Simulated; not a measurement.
## LaHg

```
CELL_PARAMETERS angstrom
3.83700 0.00000 0.00000
0.00000 3.83700 0.00000
0.00000 0.00000 3.83700
ATOMIC_POSITIONS crystal
La 0.50000 0.50000 0.50000
Hg 0.00000 0.00000 0.00000
```

Atoms are numbered in the order listed.

The cell is COD entry 1523850, as deposited and not checked against the literature; nothing was relaxed.

Spin–orbit coupling is left out, though it moves levels of the heavy atoms by tenths of an eV or more.

Levels of theory: DFT, PBE, all-electron LAPW, scalar-relativistic; DFT, PBE, PAW with the program's default frozen-core files, scalar-relativistic.

For LAPW: a Γ-centred 11×11×11 k mesh, Fermi–Dirac smearing of 0.08 eV, basis error target 1 meV/atom, no spin polarisation. PAW takes a cutoff of 420 eV at this cell. The runs share mesh, smearing and spin set-up. Values come from LAPW unless marked.

| Property | Result |
| --- | --- |
| Pressure at this cell | 3.53 GPa |
| Density of states at the Fermi level (0.2 eV bin) | 3.30 states/eV per cell |
| Volume per atom | 190.6 bohr³ |

Q: Predict this quantity. Bader charges (from the PAW run).

A: La1 +1.17, Hg2 -1.17 e.

Q: Löwdin charges (with 0.29 e of the cell spilling out of the atomic basis, so their sizes and signs hang on that basis): what does the calculation give?

A: La1 -0.62, Hg2 0.91 e.

Q: Give the computed value. Band gap.

A: none: with an odd electron count and no spin polarisation the bands can't all be full, a metal in this set-up (spin order or a larger cell could open a gap).

Of two timed runs behind this (inputs of 2 atoms), the shorter took 11 s of wall time and the longer 15 s, on one thread of Intel Xeon 6975P-C (Granite Rapids). Launch command: `dft run input.yaml --threads 1 --pin off --max-ram 2048MiB --backend cpu --events-out ev --progress --plain --runs-dir out`. The hosts were shared with other jobs. The program was a development build.
